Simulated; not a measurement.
TiRh₃: computed properties

Method: DFT PBE, scalar-relativistic, plane waves, PAW.

Settings: cutoff 420 eV, Γ-centred mesh 12×12×12 on the computed 4-atom cell, Gaussian smearing of 0.10 eV; no spin polarisation.

The structure is relaxed at this level of theory with its symmetry kept. Whether it is the stable form of this composition wasn't checked.

Symmetry: Pm-3m, No. 221, cubic system. The conventional cell has a = 3.848 Å, b = 3.848 Å, c = 3.848 Å, α = 90.00°, β = 90.00°, γ = 90.00°. Ti (site symmetry m-3m) has 12 Rh at 2.72 Å as nearest neighbours. Rh (site symmetry 4/mmm) has 4 Ti at 2.72 Å and 8 Rh at 2.72 Å as nearest neighbours.

| Item | Value |
| --- | --- |
| Volume per atom | 14.25 Å³ |
| Formation energy from the elements' standard states (uncorrected) | -0.627 eV/atom |
| Kohn–Sham band gap | none (metal) |
| Density of states at the Fermi level | 3.85 states/eV per cell |
| Löwdin character within 0.5 eV of the Fermi level | Rh 4d 68 %, Ti 3d 18 %, unprojected 4 % |
| Bulk modulus | 230 GPa |
| Its pressure derivative | 4.8 |
| Bader charges (e) | Ti (1 in the cell) 1.46, Rh (3 in the cell) -0.49 |

Spin polarisation was left out, and a magnetic state may lie lower.

Timing: 11 of the runs behind this took 2.7 to 34 s of wall time each (median 4.1 s), on 1 to 4 threads of Intel Xeon Platinum 8559C (Emerald Rapids), where recorded. Some hosts were shared with other jobs. The program was a development build.
